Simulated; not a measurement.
## Band structure of InAgS$_{2}$

```
In Ag S
1.0
     1.91101    1.10332    6.46637
    -1.91101    1.10332    6.46637
     0.00000   -2.20665    6.46637
In Ag S
1 1 2
Direct
  0.00000 0.00000 0.00000
  0.50000 0.50000 0.50000
  0.25543 0.25543 0.25543
  0.74457 0.74457 0.74457
```

Atoms are numbered in the order listed.

Conventional cell: a = 3.822 Å, b = 3.822 Å, c = 19.399 Å, α = 90.00°, β = 90.00°, γ = 120.00°. In (atom 1) is surrounded by 6 S at 2.67 Å. Ag (atom 2) is surrounded by 6 S at 2.80 Å. S (atom 3) has 3 In at 2.67 Å and 3 Ag at 2.80 Å as nearest neighbours.

The cell is the one relaxed in the Materials Project (mp-20162), not relaxed further here; entries there can be hypothetical.

Spin–orbit coupling is left out, though it moves levels of the heavy atoms by tenths of an eV or more.

All numbers below come from DFT, r2SCAN, all-electron LAPW, scalar-relativistic.

Settings: a Γ-centred 11×11×11 k mesh, Fermi–Dirac smearing of 0.03 eV, basis error target 1 meV/atom, no spin polarisation.

Points in fractions of the reciprocal vectors of this cell: Γ (0, 0, 0), T (0.5, 0.5, 0.5), H2 (0.814, 0.186, 0.5), H0 (0.5, -0.186, 0.186), L (0.5, 0, 0), S0 (0.343, -0.343, 0), S2 (0.657, 0, 0.343), F (0.5, 0, 0.5). The path joins them by straight lines in the order Γ–T–H2–H0–L–Γ–S0–S2–F; legs that retrace an earlier one aren't tabulated. Energies are in eV from the top of the valence band.

Metal or insulator at this level of theory?

An insulator or semiconductor: gap 0.38 eV, indirect from the line Γ–S0 (0.343, -0.343, 0) to F (0.5, 0, 0.5) (the direct gap is only 0.02 eV larger) (so small a gap may close at points that the mesh and path miss).

Tabulate bands 32 to 37, counted from the lowest band of the run, along the path.


```json
{"k (1/Å)": "0.00", "point": "Γ", "band 32": "-1.31", "band 33": "-0.24", "band 34": "-0.24", "band 35": "0.92", "band 36": "3.50", "band 37": "5.62"}
{"k (1/Å)": "0.12", "point": "", "band 32": "-1.29", "band 33": "-0.28", "band 34": "-0.28", "band 35": "1.22", "band 36": "3.54", "band 37": "5.71"}
{"k (1/Å)": "0.24", "point": "", "band 32": "-1.21", "band 33": "-0.37", "band 34": "-0.37", "band 35": "1.85", "band 36": "3.60", "band 37": "5.96"}
{"k (1/Å)": "0.36", "point": "", "band 32": "-1.11", "band 33": "-0.49", "band 34": "-0.49", "band 35": "2.45", "band 36": "3.63", "band 37": "6.26"}
{"k (1/Å)": "0.49", "point": "T", "band 32": "-1.06", "band 33": "-0.55", "band 34": "-0.55", "band 35": "2.73", "band 36": "3.60", "band 37": "6.32"}
{"k (1/Å)": "0.74", "point": "", "band 32": "-1.61", "band 33": "-0.76", "band 34": "-0.49", "band 35": "3.30", "band 36": "4.30", "band 37": "5.65"}
{"k (1/Å)": "1.00", "point": "", "band 32": "-1.71", "band 33": "-1.12", "band 34": "-0.89", "band 35": "2.75", "band 36": "3.84", "band 37": "6.04"}
{"k (1/Å)": "1.26", "point": "", "band 32": "-1.80", "band 33": "-1.41", "band 34": "-1.23", "band 35": "2.19", "band 36": "3.09", "band 37": "6.24"}
{"k (1/Å)": "1.52", "point": "H2", "band 32": "-2.25", "band 33": "-1.21", "band 34": "-1.07", "band 35": "2.51", "band 36": "3.52", "band 37": "6.07"}
{"k (1/Å)": "1.60", "point": "", "band 32": "-2.24", "band 33": "-1.24", "band 34": "-1.06", "band 35": "2.52", "band 36": "3.73", "band 37": "5.80"}
{"k (1/Å)": "1.69", "point": "", "band 32": "-2.22", "band 33": "-1.27", "band 34": "-1.05", "band 35": "2.50", "band 36": "3.91", "band 37": "5.57"}
{"k (1/Å)": "1.77", "point": "", "band 32": "-2.24", "band 33": "-1.24", "band 34": "-1.06", "band 35": "2.52", "band 36": "3.73", "band 37": "5.80"}
{"k (1/Å)": "1.86", "point": "H0", "band 32": "-2.25", "band 33": "-1.21", "band 34": "-1.07", "band 35": "2.51", "band 36": "3.52", "band 37": "6.07"}
{"k (1/Å)": "2.01", "point": "", "band 32": "-2.33", "band 33": "-1.36", "band 34": "-1.06", "band 35": "2.90", "band 36": "4.15", "band 37": "5.78"}
{"k (1/Å)": "2.17", "point": "", "band 32": "-2.31", "band 33": "-1.57", "band 34": "-1.09", "band 35": "2.80", "band 36": "4.36", "band 37": "5.79"}
{"k (1/Å)": "2.32", "point": "", "band 32": "-1.93", "band 33": "-1.60", "band 34": "-1.19", "band 35": "2.10", "band 36": "3.73", "band 37": "5.96"}
{"k (1/Å)": "2.47", "point": "L", "band 32": "-1.52", "band 33": "-1.43", "band 34": "-1.36", "band 35": "1.66", "band 36": "3.37", "band 37": "6.03"}
{"k (1/Å)": "2.71", "point": "", "band 32": "-1.46", "band 33": "-1.26", "band 34": "-0.98", "band 35": "2.09", "band 36": "3.74", "band 37": "5.84"}
{"k (1/Å)": "2.95", "point": "", "band 32": "-1.38", "band 33": "-0.87", "band 34": "-0.87", "band 35": "2.86", "band 36": "3.78", "band 37": "5.95"}
{"k (1/Å)": "3.19", "point": "", "band 32": "-1.33", "band 33": "-0.85", "band 34": "-0.44", "band 35": "1.98", "band 36": "4.07", "band 37": "4.78"}
{"k (1/Å)": "3.43", "point": "Γ", "band 32": "-1.31", "band 33": "-0.24", "band 34": "-0.24", "band 35": "0.92", "band 36": "3.50", "band 37": "5.62"}
{"k (1/Å)": "3.72", "point": "", "band 32": "-1.23", "band 33": "-0.75", "band 34": "-0.68", "band 35": "2.21", "band 36": "4.28", "band 37": "4.48"}
{"k (1/Å)": "4.00", "point": "", "band 32": "-1.77", "band 33": "-1.71", "band 34": "-0.14", "band 35": "3.19", "band 36": "4.26", "band 37": "5.72"}
{"k (1/Å)": "4.28", "point": "", "band 32": "-2.25", "band 33": "-2.20", "band 34": "-0.14", "band 35": "3.03", "band 36": "4.69", "band 37": "5.79"}
{"k (1/Å)": "4.56", "point": "S0", "band 32": "-2.22", "band 33": "-1.27", "band 34": "-1.05", "band 35": "2.50", "band 36": "3.91", "band 37": "5.57"}
{"k (1/Å)": "4.64", "point": "", "band 32": "-2.26", "band 33": "-1.27", "band 34": "-1.04", "band 35": "2.59", "band 36": "3.81", "band 37": "5.77"}
{"k (1/Å)": "4.73", "point": "", "band 32": "-2.28", "band 33": "-1.24", "band 34": "-1.06", "band 35": "2.65", "band 36": "3.71", "band 37": "5.99"}
{"k (1/Å)": "4.81", "point": "", "band 32": "-2.26", "band 33": "-1.27", "band 34": "-1.04", "band 35": "2.59", "band 36": "3.81", "band 37": "5.77"}
{"k (1/Å)": "4.89", "point": "S2", "band 32": "-2.22", "band 33": "-1.27", "band 34": "-1.05", "band 35": "2.50", "band 36": "3.91", "band 37": "5.57"}
{"k (1/Å)": "5.02", "point": "", "band 32": "-1.90", "band 33": "-1.44", "band 34": "-0.72", "band 35": "1.91", "band 36": "4.13", "band 37": "4.99"}
{"k (1/Å)": "5.15", "point": "", "band 32": "-2.18", "band 33": "-1.02", "band 34": "-0.30", "band 35": "1.22", "band 36": "4.39", "band 37": "4.64"}
{"k (1/Å)": "5.28", "point": "", "band 32": "-2.57", "band 33": "-0.42", "band 34": "-0.07", "band 35": "0.62", "band 36": "3.82", "band 37": "5.31"}
{"k (1/Å)": "5.41", "point": "F", "band 32": "-2.71", "band 33": "-0.15", "band 34": "-0.02", "band 35": "0.38", "band 36": "3.54", "band 37": "5.65"}
```

Cost: the run behind this (4 atoms in its input) took 2.4 min of wall time on one thread (processor not recorded). The program was a development build.
